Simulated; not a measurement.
# K2Se (Fm-3m): equation of state

How stiff is K2Se in PBEsol, and what volume does it want? The cell is scaled to several volumes.

All numbers are computed with an electronic-structure code; they aren't measurements. Logs are shortened: lines on timing, memory, paths and dates and some standing lists are left out, and cuts for length are marked.

## Step 1: The crystal as given

The structure is cubic, space group Fm-3m (No. 225). Conventional cell: a = 7.676 Å, b = 7.676 Å, c = 7.676 Å, α = 90.00°, β = 90.00°, γ = 90.00°. Se (site symmetry m-3m) has 8 K at 3.32 Å as nearest neighbours. K (site symmetry -43m) has 4 Se at 3.32 Å as nearest neighbours.

## Step 2: Equation of state, PBEsol

Potentials or basis: all-electron LAPW, scalar-relativistic.

No new run: the results of the series are fitted here.

Results:

- Equilibrium volume: 36.74 Å³/atom
- Bulk modulus: 17.4 GPa
- Pressure derivative of the bulk modulus: 4.4

Energy against volume, from the lowest point:
```tsv
volume (Å³/atom)	energy (meV/atom)
35.428	2.67
36.182	0.43
36.936	0.00
37.690	1.21
38.444	3.89
39.197	7.87
39.951	13.02
```

Timing: the PBEsol equation of state behind this (3 atoms in its input) took 22 s of wall time on 2 threads of AMD EPYC 7R43 (Zen 3). The host was shared, and the program was a development build.
